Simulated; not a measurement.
Input and command of a calculation (plane waves; scalar-relativistic PAW potentials unless the input names others):

```yaml
crystal:
  lattice:
    - [1.8381661842, -7.7768567321, 0.0]
    - [1.8381661842, 7.7768567321, 0.0]
    - [0.0, 0.0, 3.6165725317]
  atoms:
    - { symbol: Mn, position: [0.5528038721, 0.4471961279, 0.75], spin: -1.56 }
    - { symbol: Mn, position: [0.4471961279, 0.5528038721, 0.25], spin: -1.56 }
    - { symbol: Mn, position: [0.9473856227, 0.0526143773, 0.75], spin: 2.25 }
    - { symbol: Mn, position: [0.0526143773, 0.9473856227, 0.25], spin: 2.25 }
    - { symbol: Mn, position: [0.1809791146, 0.8190208854, 0.75], spin: 2.25 }
    - { symbol: Mn, position: [0.8190208854, 0.1809791146, 0.25], spin: 2.25 }
    - { symbol: As, position: [0.3405788139, 0.6594211861, 0.75] }
    - { symbol: As, position: [0.6594211861, 0.3405788139, 0.25] }
basis:
  ecutwfc: 420
kpoints:
  mp_grid: { grid: [10, 10, 10] }
hamiltonian:
  xc: pbe
scf:
  occupations: { method: gaussian, width: 0.1 }
  mixing_beta: 0.3
  max_iter: 50
output:
  forces: true
  eigenvalues: true
  stress: true
magnetization:
  spin_polarized: true
```

```bash
dft run input.yaml --threads 4 --pin off --max-ram 10240MiB --backend cpu --events-out ev --progress --plain --runs-dir out
```

Question: What will the program do with this input?

Answer: The program refuses it, because of a keyword of another program (scf.mixing_beta: not typed → 0.3). Without that key it is accepted.

Abridged log:
```
Error: YAML parse error: error: line 23 column 3: unknown field `mixing_beta`, expected one of max_iter, algorithm, n_extra_bands, self_checks, convergence, lower_state_search, omitted_lower_state_checks, lower_solution_reach, mixing, occupations, eigensolver, initial_density, exx
  --> <input>:23:3
   |
21 | scf:
22 |   occupations: { method: gaussian, width: 0.1 }
23 |   mixing_beta: 0.3
   |   ^ unknown field `mixing_beta`, expected one of max_iter, algorithm, n_extra_bands, self_checks, convergence, lower_state_search, omitted_lower_state_checks, lower_solution_reach, mixing, occupations, eigensolver, initial_density, exx
24 |   max_iter: 50
25 | output:
   |
```